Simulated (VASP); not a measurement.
Runs of VASP 6.6.1 on TaP. It takes space group I4_1md (No. 109, tetragonal). The conventional cell has a = 3.325 Å, b = 3.325 Å, c = 11.401 Å, α = 90.00°, β = 90.00°, γ = 90.00°. Ta (site symmetry 2mm) has 6 P at 2.53 to 2.54 Å as nearest neighbours. P (site symmetry 2mm) is surrounded by 6 Ta at 2.53 to 2.54 Å. The cell is a database's computed one.

```tsv
task	potentials or basis	cell	cutoff (eV)	smearing	gap on the mesh (eV)	pressure (GPa)	relaxed volume (Å³/atom)	largest force (eV/Å)
relaxation of cell and atoms	VASP PAW PBE potentials, release 54 (Ta_pv, P)	relaxed	600	fermi-dirac 0.05 eV	none	0.0	15.89	-
band structure	VASP PAW PBE potentials, release 54 (Ta, P)	as given	500	fermi-dirac 0.05 eV	-	(b)	-	(a)
relaxation of cell and atoms	VASP PAW PBE potentials, release 64 (Ta_pv, P_h)	relaxed	980	fermi-dirac 0.05 eV	none	0.0	15.90	0.01
band structure	VASP PAW PBE potentials, release 54 (Ta_pv, P)	as given	520	fermi-dirac 0.05 eV	-	1.8	-	0.01
single point	VASP PAW PBE potentials, release 64 (Ta_pv, P)	as given	520	gaussian 0.029 eV	none	1.8	-	0.01
relaxation of cell and atoms	VASP PAW PBE potentials, release 54 (Ta, P)	relaxed	580	fermi-dirac 0.05 eV	none	0.0	15.85	-
```

Alike in all rows: level PBE; no spin polarisation; k mesh 11 × 11 × 11.

**Question.** Fill in the values left out.

**Answer.** (a) 0.02; (b) 1.4.

Caveats: spin-orbit coupling is left out, which moves the levels of the heavy elements (some runs).

A k mesh can miss the band edges, and the runs leave out spin-orbit coupling on Ta.

A gap of «none» marks a metal or a gap under the smearing width.

The runs don't all hold the same shells in valence.

Wall-clock times with 4 atoms in the input: PBE single point, 2.7 min; PBE band structure (2 runs), 4.5 to 5.5 min each; PBE cell relaxation (3 runs), 5.7 to 15 min each. They ran on one MPI rank of Intel Xeon 6975P-C (Granite Rapids). Launch command: `mpirun -np 1 vasp_std > vasp.out`. This isn't a like-for-like benchmark. The hosts were shared with other jobs.
